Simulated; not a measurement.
**Th under changes of volume**

One of the cells (35.408 Å³/atom); the others are scaled copies at fixed shape and fractional positions:

```
Th
1.0
    -2.06861    2.06861    2.06861
     2.06861   -2.06861    2.06861
     2.06861    2.06861   -2.06861
Th
1
Direct
  0.00000 0.00000 0.00000
```

This isn't the form of Th at room conditions, which is fcc.

```yaml
Program: an electronic-structure code
Functional: PBE
Potentials_or_basis: built-in PAW
Cutoff: "420 eV (not typed: the program's choice for these potentials)"
k_mesh: 9 × 9 × 9
Occupations: fermi-dirac, width 0.05 eV
Spin: no spin polarisation
```

| volume (Å³/atom) | energy over the lowest point (meV/atom) | pressure (GPa) |
| --- | --- | --- |
| 33.325 | 0.00 | -1.6 |
| 34.019 | 9.87 | -2.6 |
| 34.713 | 23.53 | -3.5 |
| 35.408 | 40.68 | -4.3 |
| 36.102 | 61.07 | -5.0 |
| 36.796 | ? | ? |

What does the run at 36.796 Å³/atom give?

Energy over the lowest point 84.52 meV/atom; pressure -5.7 GPa.

Worked out: A Birch-Murnaghan fit of order 3 (a polynomial in V^(-2/3)) to the other rows has no minimum within the range. It gives 84.45 meV/atom at 36.796 Å³/atom, against the run's 84.52, and -dE/dV = -5.7 GPa, against -5.7.

Energies are extrapolated to zero smearing.

Timing: 6 timed runs behind this (PBE single point) needed 0.47 to 0.62 s of wall time each (median 0.5 s), on 2 threads of Arm Neoverse V2. Launch command: `dft run input.yaml --threads 2 --pin off --max-ram 5120MiB --backend cpu --events-out ev --progress --plain --runs-dir out`. The hosts were shared, and the program was a development build.
